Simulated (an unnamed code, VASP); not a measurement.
This is a calculation of HgSe for VASP 6.6.1.

INCAR

```
SYSTEM = HgSe
ALGO = Normal
EDIFF = 1E-6
EDIFFG = -0.02
ENCUT = 600
GGA = RE
GGA_COMPAT = .False.
IBRION = 2
ISIF = 3
ISMEAR = -1
IVDW = 12
LASPH = .True.
LCHARG = .False.
LNONCOLLINEAR = .True.
LORBIT = 11
LREAL = .False.
LSORBIT = .True.
LWAVE = .False.
MAGMOM = 0 0 0 0 0 0
NELM = 80
NSW = 40
PREC = Accurate
SIGMA = 0.05
```

File KPOINTS:

```
k-points
0
Gamma
  6 6 6
  0 0 0
```

Contents of POSCAR:

```
HgSe
4.2978
    0.000000000000      0.707105961189      0.707105961189
    0.707105961189      0.000000000000      0.707105961189
    0.707105961189      0.707105961189      0.000000000000
Hg Se
1 1
Direct
    0.0000000000      0.0000000000      0.0000000000
    0.7500000000      0.7500000000      0.7500000000
```

Potentials or basis: VASP PAW PBE potentials, release 64 (Hg, Se).

Run with:

```bash
$ cat potpaw_PBE.64/Hg/POTCAR potpaw_PBE.64/Se/POTCAR > POTCAR
$ mpirun -np 1 vasp_ncl > vasp.out
```

Set up the same calculation for the unnamed code. Potentials there: unnamed-code PAW.

As run (the cutoff follows the program's own potentials):

input.yaml

```yaml
crystal:
  lattice:
    - [0.0, 3.039, 3.039]
    - [3.039, 0.0, 3.039]
    - [3.039, 3.039, 0.0]
  atoms:
    - { symbol: Hg, position: [0.0, 0.0, 0.0] }
    - { symbol: Se, position: [0.75, 0.75, 0.75] }
hamiltonian:
  xc: revpbe
  pseudopotentials: { kind: paw_fr }
  dispersion: d3bj
magnetization:
  noncollinear: true
  spin_orbit: true
kpoints:
  mp_grid: { grid: [6, 6, 6] }
scf:
  occupations: { method: fermi_dirac, width: 0.05 }
output:
  forces: true
  stress: true
relax:
  f_tol: 0.01
  max_steps: 40
  cell: { stress_tol: 0.05 }
```

Potentials or basis: unnamed-code PAW.

Run with:

```bash
$ dft run input.yaml --threads 2 --pin off --max-ram 5632MiB --backend cpu --events-out ev --progress --plain --runs-dir out
```

Both were run:

|  | VASP | unnamed code | unnamed code less VASP |
| --- | --- | --- | --- |
| relaxed volume (Å³/atom) | 29.03 | 28.77 | -0.258 |
| relaxed cell length with the largest relative difference (Å) | 4.346 | 4.333 | -0.0129 |
| energy change over the relaxation (meV/atom) | -5 | -3 | +2.6 |

The two sets of potentials don't hold the same shells in valence.

Caveats: the PAW data sets were made with another functional, which shifts forces and pressure a little (VASP); the plane-wave basis is chosen anew once the cell has moved, so the energies of steps on either side of that aren't comparable (unnamed code); the PAW data sets come from PBE, with cores solved anew for the run's functional, which leaves a small shift of forces and pressure (unnamed code). Zero-point motion and thermal expansion aren't in these numbers.

Time and hardware:

|  | VASP | unnamed code |
| --- | --- | --- |
| wall time | not given | 36 s |
| run on | 1 core | 2 threads |
| processor | Intel Xeon 6975P-C (Granite Rapids) | Intel Xeon at 2.5 GHz (Skylake/Cascade Lake) |
| launch command | `mpirun -np 1 vasp_ncl > vasp.out` | `dft run input.yaml --threads 2 --pin off --max-ram 5632MiB --backend cpu --events-out ev --progress --plain --runs-dir out` |

Each time is that of a single run on a host shared with other jobs, which can slow it. The unnamed code's time covers its whole relaxation, of 4 steps. The unnamed code was a development build. These times show the scale of the cost.
